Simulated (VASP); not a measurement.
Runs of VASP 6.6.1 on Bi2O3. Symmetry: P-3m1, No. 164, trigonal system. Conventional cell: a = 3.854 Å, b = 3.854 Å, c = 5.927 Å, α = 90.00°, β = 90.00°, γ = 120.00°. Around Bi (site symmetry 3m) lie 4 O at 2.30 to 2.34 Å. O (site symmetry -3m) has 6 Bi at 2.65 Å as nearest neighbours. Around O (site symmetry 3m) lie 4 Bi at 2.30 to 2.34 Å. Measurements of this composition are mostly on another form, of space group No. 14.

```csv
task,level,potentials or basis,spin,cell,k mesh,cutoff (eV),smearing,gap on the mesh (eV),pressure (GPa),largest force (eV/Å)
single point,PBEsol,"VASP PAW PBE potentials, release 64 (Bi_d, O)",off,as given,8 × 8 × 5,520,gaussian 0.1 eV,1.24,-0.5,(b)
optical spectrum,BEEF-vdW,"VASP PAW PBE potentials, release 64 (Bi_d, O)",off,as given,8 × 8 × 5,520,gaussian 0.05 eV,1.44,(c),0.21
single point,revPBE+D3,"VASP PAW PBE potentials, release 64 (Bi_d_GW, O_GW)",off,as given,8 × 8 × 5,600,fermi-dirac 0.05 eV,1.35,(a),0.22
single point,PBEsol,"VASP PAW PBE potentials, release 64 (Bi_d, O)","non-collinear, ferromagnetic start, SOC",volume scaled by 0.96,6 × 6 × 4,520,tetrahedron,-,6.2,0.53
```

Estimate the missing entries.

(a) 4.3; (b) 0.11; (c) 6.7.

Caveats: the PAW data sets were made with another functional, which shifts forces and pressure a little; spin-orbit coupling is left out, which as a rule narrows the gap of such compounds by several tenths of an eV (some runs); an odd mesh through Γ misses points on the zone boundary, where band edges often lie (some runs); spectra need much finer meshes, so this one isn't converged (some runs); independent-particle spectra lack excitons (some runs).

A k mesh can miss the band edges, and rows without SOC leave out spin-orbit coupling on Bi.

The runs don't all hold the same shells in valence.

Timing: 4 timed runs behind this (inputs of 5 atoms) took 79 s to 9 min of wall time each, on one MPI rank of Intel Xeon Platinum 8488C (Sapphire Rapids). Among them: PBEsol single point, 79 s; revPBE+D3 single point, 2.4 min; PBEsol single point with spin-orbit coupling, 9 min. Launch command of the longest: `mpirun -np 1 vasp_ncl > vasp.out`. Each time covers all that its run computed. The hosts were shared with other jobs, which can slow a run.
